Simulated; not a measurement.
The system is ZrSe3.

```
Zr Se
1.0
     5.41090    0.00000    0.00000
     0.00000    3.74880    0.00000
    -1.22942    0.00000    9.36363
Zr Se
2 6
Direct
  0.71500 0.75000 0.34400
  0.28500 0.25000 0.65600
  0.11200 0.75000 0.83100
  0.88800 0.25000 0.16900
  0.54400 0.75000 0.82600
  0.45600 0.25000 0.17400
  0.23800 0.75000 0.44600
  0.76200 0.25000 0.55400
```

Base run:

- Program: an electronic-structure code
- Functional: PBEsol
- Potentials or basis: built-in PAW
- Cutoff: 420 eV
- Density cutoff: 1680 eV
- k mesh: 5 × 7 × 3
- Occupations: fermi-dirac, width 0.05 eV
- Spin: no spin polarisation
- Hubbard terms: Zr d U = 2 eV

Its results: band gap on the k mesh 0.63 eV, indirect (least direct gap 0.90 eV); pressure 0.7 GPa; largest force 0.329 eV/Å.

**Question.** After a change of settings the same cell gave: band gap on the k mesh 0.69 eV, indirect (least direct gap 0.95 eV); pressure 2.0 GPa; largest force 0.414 eV/Å. Which change was it?
A. hubbard terms from Zr d U = 2 eV to none; hubbard projectors from ortho-atomic (the default) to none
B. hubbard terms from Zr d U = 2 eV to Zr d U = 4 eV
C. hubbard terms from Zr d U = 2 eV to Zr d U = 1 eV

**Answer.** B.

Caveats: the k mesh misses the band edges, so the gap on the mesh is wider than the one along the path; this functional lacks dispersion, which binds the layers, so the pressure and a relaxed spacing across them are unreliable; the PAW data sets come from PBE, with cores solved anew for the run's functional, which leaves a small shift of forces and pressure.

Not every run made on this cell is shown here.

Wall-clock times with 8 atoms in the input: PBEsol single point, 2.9 s on 4 threads of Intel Xeon 6975P-C (Granite Rapids); PBEsol+U band structure (7 runs), 25 to 36 s each on 4 threads of Arm Neoverse V1. Launch command: `dft run input.yaml --threads 4 --pin off --max-ram 11264MiB --backend cpu --events-out ev --progress --plain --runs-dir out`. This isn't a like-for-like benchmark. The hosts were shared, so the times are rough. The program was a development build.
